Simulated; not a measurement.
A plane-wave DFT run (scalar-relativistic PAW potentials unless the input names others): input and command.

```yaml
crystal:
  lattice:
    - [2.898413667, 0.0, 0.0]
    - [-1.4492068335, 3.78100389, 0.0]
    - [0.0, 0.0, 24.9443726624]
  atoms:
    - { symbol: W, position: [0.7203625337, 0.4407250673, 0.3407582189] }
    - { symbol: C, position: [0.0070896226, 0.0141792452, 0.3533005956] }
    - { symbol: W, position: [0.4407250673, 0.8814501347, 0.4160124793] }
    - { symbol: C, position: [0.7274521563, 0.4549043126, 0.428554856] }
    - { symbol: W, position: [0.1607059434, 0.3219466709, 0.4918222018] }
    - { symbol: C, position: [0.4450950932, 0.8910281238, 0.503327095] }
    - { symbol: W, position: [0.8761111192, 0.7529317892, 0.5656420038] }
    - { symbol: C, position: [0.180700864, 0.3617820835, 0.5768676769] }
    - { symbol: F, position: [0.180700864, 0.8617820835, 0.6355747599] }
basis:
  ecutwfc: 420
  ecutrho_ratio: 6
kpoints:
  mp_grid: { grid: [11, 8, 1] }
hamiltonian:
  xc: pbesol
  hubbard: { sites: [{ species: W, l: d, u_eff: 6.0 }], double_counting: amf }
scf:
  occupations: { method: gaussian, width: 0.1 }
output:
  forces: true
  eigenvalues: true
efield:
  axis: 3
  dipole_correction: true
  ramp_width: 0.04
```

```bash
dft run input.yaml --threads 2 --pin off --max-ram 5120MiB --backend cpu --events-out ev --progress --plain --runs-dir out
```

Abridged log:
```
Basis set: ecut = 420 eV, 5343 PW (Γ), exchange–correlation on 48×72×432 points (8 copies of the dense FFT grid, shifted against one another)
Bands: 49, of which v1, the nominal top of the filled ones, is band 40 counted from 1 (39 counted from 0)
Symmetry: 1 space group operations
k-points: 45 of 88 (time reversal used)
SCF iter   1: F=—  HF=-42818.260844 eV  |F-HF|=—  |Δ(HF+E_count)|=         —  Δρ=9.00e-2  dr2=6.47e1  ethr=3.10e-3  p=0.000 e·Å  D=2.37e-7 V/Å  ΔV_dip= 0.00 eV  dr2_dipole=1.41e1  V_vac-E_F(+/−)=7.34/7.34 eV  ⟨swp⟩=8.5  Hψ=11192  notcnv=0
efield: sawtooth ramp at fractional position 0.9682 (placed from the atoms, in the widest stretch of the axis that holds none; the zero of the levels goes with the place), width 0.0400; the density the first Hamiltonian is built on has a dipole p = 0.000 e·Å; the dipole correction subtracts the counter field D = 2.37e-7 V/Å, which shifts the + side's vacuum level by  0.00 eV against the − side's; the planar-averaged density in the ramp window peaks in size at 5.5e-7 e/Å³
SCF iter   2: F=—  HF=-42830.828938 eV  |F-HF|=—  |Δ(HF+E_count)|=    1.26e1  Δρ=1.92e-1  dr2=3.88e2  ethr=3.10e-3  p=-0.486 e·Å  D=-3.21e-1 V/Å  ΔV_dip=8.02 eV  dr2_dipole=1.49e2  V_vac-E_F(+/−)=9.09/1.08 eV  ⟨swp⟩=9.1  Hψ=8824  notcnv=0  defer=178  recentre
SCF iter   3: F=—  HF=-42810.869101 eV  |F-HF|=—  |Δ(HF+E_count)|=    2.00e1  Δρ=3.12e-2  dr2=1.54e1  ethr=3.10e-3  p=-0.100 e·Å  D=-6.60e-2 V/Å  ΔV_dip=1.65 eV  dr2_dipole=5.48e0  V_vac-E_F(+/−)=7.65/6.00 eV  ⟨swp⟩=5.9  Hψ=6908  notcnv=0  defer=145
SCF iter   4: F=—  HF=-42810.321639 eV  |F-HF|=—  |Δ(HF+E_count)|=   5.47e-1  Δρ=2.07e-2  dr2=2.79e0  ethr=3.10e-3  p=-0.105 e·Å  D=-6.94e-2 V/Å  ΔV_dip=1.73 eV  dr2_dipole=9.98e-1  V_vac-E_F(+/−)=6.55/4.82 eV  ⟨swp⟩=3.2  Hψ=3438  notcnv=0  defer=172
SCF iter   5: F=—  HF=-42810.032227 eV  |F-HF|=—  |Δ(HF+E_count)|=   2.89e-1  Δρ=8.96e-3  dr2=4.56e-1  ethr=3.10e-3  p=-0.168 e·Å  D=-1.11e-1 V/Å  ΔV_dip=2.78 eV  dr2_dipole=2.42e-3  V_vac-E_F(+/−)=7.19/4.41 eV  ⟨swp⟩=2.1  Hψ=3233  notcnv=0  defer=171
SCF iter   6: F=—  HF=-42810.064454 eV  |F-HF|=—  |Δ(HF+E_count)|=   3.22e-2  Δρ=8.47e-3  dr2=8.79e-1  ethr=5.78e-4  p=-0.235 e·Å  D=-1.56e-1 V/Å  ΔV_dip=3.88 eV  dr2_dipole=3.24e-1  V_vac-E_F(+/−)=8.10/4.21 eV  ⟨swp⟩=3.3  Hψ=3728  notcnv=0  defer=171  recentre
SCF iter   7: F=—  HF=-42810.091489 eV  |F-HF|=—  |Δ(HF+E_count)|=   2.70e-2  Δρ=5.44e-3  dr2=4.02e-1  ethr=5.78e-4  p=-0.239 e·Å  D=-1.58e-1 V/Å  ΔV_dip=3.94 eV  dr2_dipole=1.65e-1  V_vac-E_F(+/−)=8.10/4.16 eV  ⟨swp⟩=2.0  Hψ=2366  notcnv=0  defer=169
SCF iter   8: F=—  HF=-42810.089147 eV  |F-HF|=—  |Δ(HF+E_count)|=   2.34e-3  Δρ=2.86e-3  dr2=4.12e-2  ethr=5.09e-4  p=-0.234 e·Å  D=-1.55e-1 V/Å  ΔV_dip=3.86 eV  dr2_dipole=9.36e-3  V_vac-E_F(+/−)=8.03/4.17 eV  ⟨swp⟩=2.3  Hψ=2345  notcnv=0  defer=169
   ...
SCF iter  10: F=—  HF=-42810.086395 eV  |F-HF|=—  |Δ(HF+E_count)|=   7.04e-4  Δρ=6.13e-4  dr2=8.90e-4  ethr=4.50e-6  p=-0.224 e·Å  D=-1.48e-1 V/Å  ΔV_dip=3.70 eV  dr2_dipole=8.25e-5  V_vac-E_F(+/−)=7.88/4.18 eV  ⟨swp⟩=2.7  Hψ=3956  notcnv=0  defer=164
SCF iter  11: F=—  HF=-42810.086435 eV  |F-HF|=—  |Δ(HF+E_count)|=   4.06e-5  Δρ=2.55e-4  dr2=1.12e-4  ethr=1.13e-6  p=-0.224 e·Å  D=-1.48e-1 V/Å  ΔV_dip=3.69 eV  dr2_dipole=1.33e-6  V_vac-E_F(+/−)=7.87/4.18 eV  ⟨swp⟩=2.1  Hψ=3122  notcnv=0  defer=164
SCF iter  12: F=—  HF=-42810.086460 eV  |F-HF|=—  |Δ(HF+E_count)|=   2.46e-5  Δρ=1.52e-4  dr2=3.35e-5  ethr=1.42e-7  p=-0.224 e·Å  D=-1.48e-1 V/Å  ΔV_dip=3.69 eV  dr2_dipole=1.41e-7  V_vac-E_F(+/−)=7.87/4.18 eV  ⟨swp⟩=3.2  Hψ=4113  notcnv=0  defer=164
SCF iter  13: F=—  HF=-42810.086510 eV  |F-HF|=—  |Δ(HF+E_count)|=   5.01e-5  Δρ=9.49e-5  dr2=1.19e-5  ethr=4.24e-8  p=-0.224 e·Å  D=-1.48e-1 V/Å  ΔV_dip=3.69 eV  dr2_dipole=1.81e-7  V_vac-E_F(+/−)=7.87/4.17 eV  ⟨swp⟩=2.3  Hψ=3326  notcnv=0  defer=164
SCF iter  14: F=—  HF=-42810.086514 eV  |F-HF|=—  |Δ(HF+E_count)|=   4.17e-6  Δρ=5.65e-5  dr2=4.57e-6  ethr=1.51e-8  p=-0.224 e·Å  D=-1.48e-1 V/Å  ΔV_dip=3.69 eV  dr2_dipole=3.03e-7  V_vac-E_F(+/−)=7.87/4.17 eV  ⟨swp⟩=2.1  Hψ=3051  notcnv=0  defer=164
SCF iter  15: F=—  HF=-42810.086517 eV  |F-HF|=—  |Δ(HF+E_count)|=   2.45e-6  Δρ=3.28e-5  dr2=1.41e-6  ethr=5.79e-9  p=-0.224 e·Å  D=-1.48e-1 V/Å  ΔV_dip=3.69 eV  dr2_dipole=2.19e-8  V_vac-E_F(+/−)=7.87/4.17 eV  ⟨swp⟩=2.4  Hψ=3131  notcnv=0  defer=164
SCF iter  16: F=—  HF=-42810.086518 eV  |F-HF|=—  |Δ(HF+E_count)|=   1.71e-6  Δρ=1.78e-5  dr2=5.36e-7  ethr=1.78e-9  p=-0.224 e·Å  D=-1.48e-1 V/Å  ΔV_dip=3.69 eV  dr2_dipole=5.03e-8  V_vac-E_F(+/−)=7.87/4.17 eV  ⟨swp⟩=2.1  Hψ=3033  notcnv=0  defer=164
SCF iter  17: F=-42810.086519 eV  HF=-42810.086519 eV  |F-HF|=1.28e-7  |Δ(HF+E_count)|=   8.99e-7  Δρ=6.61e-6  dr2=7.93e-8  ethr=1.27e-10  p=-0.224 e·Å  D=-1.48e-1 V/Å  ΔV_dip=3.69 eV  dr2_dipole=8.09e-9  V_vac-E_F(+/−)=7.87/4.17 eV  ⟨swp⟩=21.8  Hψ=16362  notcnv=0
SCF 1 converged in 17 iterations: F = -42810.086519 eV  dr2 = 7.93e-8
SCF converged after 17 iterations
Free energy (F): -42810.086519 eV
Harris-Foulkes:  -42810.086519 eV  (|F-HF|=1.28e-7)
Internal energy: -42810.063068 eV  (E = F + TS)
E sigma→0 (E₀):  -42810.074794 eV
Entropy (-TS):   -0.023452 eV (-2.606 meV/atom)
Fermi energy:    2.299559 eV
Dipole field:    D = -0.148197 V/Å  (p = -0.223881 e·Å, saw-weighted, corrected)
Work function:   Φ+ = 7.8663 eV   Φ− = 4.1696 eV
Levels:          The Fermi level and band energies are counted from a zero that moves with the ramp; work functions are not
DFT+U double counting: amf (around mean field; hamiltonian.hubbard.double_counting)
--- Forces (eV/Å), atoms counted from 1 ---
  atom   1  W      0.01402172     0.56329539     1.29484420
  atom   2  C     -0.01124360    -0.55617463    -0.08644666
  atom   3  W      0.04749673     0.06450067    -0.61943838
  atom   4  C     -0.05196311     0.02069271    -0.94942843
  atom   5  W     -0.07282669    -0.23501467    -0.51468079
  atom   6  C     -0.23095680    -0.08515632    -0.20450194
  atom   7  W      0.08994876     0.25662891     3.05348680
  atom   8  C      0.24615445     0.03883973    -1.93007218
  atom   9  F     -0.03065877    -0.06764615    -0.04363520
Occupation matrices written to <dir>
```

Apart from outputs, empty bands and the relaxation, which only the reference makes, the input differs from a reference run on usual settings in basis.ecutrho_ratio: not typed → 6; hamiltonian.hubbard: not typed → {"sites": [{"species": "W", "l": "d", "u_eff": 6.0}], "double_counting": "amf"}. The reference, at the same geometry, ended its own course with largest force 3.032 eV/Å (on an atom or along a direction that it held fixed), no gap on the mesh. This run converged in 17 SCF iterations with an energy at zero smearing 53.30 meV/atom below the reference's (the Hamiltonian itself differs), largest force 3.066 eV/Å, no gap on the mesh.

Time: 47 s on 2 threads of Intel(R) Xeon(R) Platinum 8488C (Sapphire Rapids) (shared host), peak memory 1.2 GiB.